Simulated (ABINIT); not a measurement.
Crystal: LaSb.

```
CELL_PARAMETERS angstrom
0.00000 3.24500 3.24500
3.24500 0.00000 3.24500
3.24500 3.24500 0.00000
ATOMIC_POSITIONS crystal
La 0.00000 0.00000 0.00000
Sb 0.50000 0.50000 0.50000
```

Base run:

| Item | Value |
| --- | --- |
| Program | ABINIT 10.8.3 (patched build) |
| Functional | PBEsol |
| Potentials or basis | PseudoDojo NC SR PBEsol v0.4.1 standard |
| Cutoff | 1497 eV |
| k mesh | 7 × 7 × 7 |
| Occupations | fermi-dirac, width 0.05 eV |
| Spin | no spin polarisation |

Its results: band gap on the k mesh none (metal or under the smearing width); pressure -1.0 GPa.

Problem. The run is repeated on the same cell with these changes: functional from PBEsol to LDA-PZ; potentials or basis from PseudoDojo NC SR PBEsol v0.4.1 standard to JTH PAW LDA v2.0; cutoff from 1497 eV to 680 eV. What comes out?

Solution. Band gap on the k mesh none (metal or under the smearing width); pressure -2.3 GPa.

Not every run made on this cell is shown here.

Wall times with 2 atoms in the input: PBEsol single point, 85 s on 4 MPI ranks of AMD EPYC 9R45 (Zen 5); LDA-PZ band structure, 3.2 min on one thread of Arm Neoverse V1. The times give a sense of scale, and aren't a controlled comparison. The hosts were shared with other jobs, which can slow a run.
